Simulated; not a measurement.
## Property card for BeI2

Method: DFT PBE+D3(BJ), scalar-relativistic, plane waves, PAW.

Settings: cutoff 420 eV, Γ-centred mesh 6×6×6 on the computed 6-atom cell, Gaussian smearing of 0.02 eV; no spin polarisation.

The structure is relaxed at this level of theory with its symmetry kept. Whether it is the stable form of this composition wasn't checked.

It takes space group Ibam (No. 72, orthorhombic). The conventional cell has a = 5.958 Å, b = 11.231 Å, c = 5.961 Å, α = 90.00°, β = 90.00°, γ = 90.00°. Be (site symmetry 222) is surrounded by 4 I at 2.41 Å. Around I (site symmetry m) lie 2 Be at 2.41 Å.

```json
{"Volume per atom": "33.24 Å³", "Kohn–Sham band gap": "3.78 eV, indirect from Γ to (0.432, 0.438, -0.438)", "Löwdin character of the top 1 eV of the valence band": "I 5p 98 %", "Electron masses at the edge by Cartesian direction of the standard setting (m_e; degenerate bands sorted by energy; no spin-orbit coupling)": "x: 0.68; y: 1.0; z: 1.2", "Hole masses at the edge by Cartesian direction of the standard setting (m_e; degenerate bands sorted by energy; no spin-orbit coupling)": "x: 1.3; y: 0.37; z: 1.4", "Bader charges (e)": "Be (2 in the cell) 1.56, I (4 in the cell) -0.78"}
```

Spin-orbit coupling is left out, which matters for the bands of heavy elements.

Cost: 3 runs of about 10 core-minutes in all, on Intel Xeon Processor @ 2.50GHz (Skylake/Cascade Lake) (shared hosts).